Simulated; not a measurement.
All numbers below come from an electronic-structure code, DFT PBE, scalar-relativistic, plane waves, PAW. Cutoff 420 eV, Γ-centred meshes of about 0.25 Å⁻¹ or finer for metals and 0.3 Å⁻¹ for insulators (2π included), Gaussian smearing. No spin polarisation. Cell and atoms relax within the symmetry of the start, first on a coarse mesh.

One candidate of a structure search for KF was built on the sites of a database cell of MgSe (F-43m), with a guessed size:

```
CELL_PARAMETERS angstrom
0.00000 3.02424 3.02424
3.02424 0.00000 3.02424
3.02424 3.02424 0.00000
ATOMIC_POSITIONS crystal
K 0.00000 0.00000 0.00000
F 0.25000 0.25000 0.25000
```

Q: Where does the relaxation end?

A: It goes from F-43m at 27.7 Å³/atom to F-43m at 26.4 Å³/atom, and is of the zinc blende type. Conventional cell: a = 5.952 Å. K has 4 F at 2.58 Å; around F lie 4 K at 2.58 Å.

Space group F-43m (No. 216). a = 5.952 Å, b = 5.952 Å, c = 5.952 Å, α = 90.00°, β = 90.00°, γ = 90.00°
```csv
atom,site,symmetry,x,y,z
K,4a,-43m,0.0000,0.0000,0.0000
F,4d,-43m,0.2500,0.2500,0.7500
```

Q: How far does this end lie above the lowest KF cell of the search, and what is that cell?

A: It lies 85 meV/atom above the lowest cell, into which a cell as deposited in COD also relaxes. That cell is of the rock salt type. Space group Fm-3m (No. 225), cubic, a = 5.420 Å. Around K lie 6 F at 2.71 Å; F is surrounded by 6 K at 2.71 Å. Counting F atoms around K (those within 1.25 times the shortest such distance or 1.15 times the sum of covalent radii), the guess's end has K 4 and the lowest cell has K 6. The lowest cell has 19.9 Å³/atom and a gap of 5.96 eV on its mesh, against a gap of 5.06 eV for the guess's end.

Kohn–Sham gaps at this level usually fall short of measured ones. The guess's end is held by its symmetry and can be a saddle point. Forms with larger cells weren't tried and may lie lower. Some candidate types were left out of the draw beforehand, so a known form may be missing.

Timing: 5 of the runs behind this (PBE cell relaxation; inputs of 2 atoms) took 1.8 to 8.2 s of wall time each (median 5.3 s), on one thread of Arm Neoverse V2. Launch command: `dft run input.yaml --threads 1 --pin off --max-ram 2560MiB --backend cpu --events-out ev --progress --plain --runs-dir out`. The hosts were shared, so the times are rough. The program was a development build.
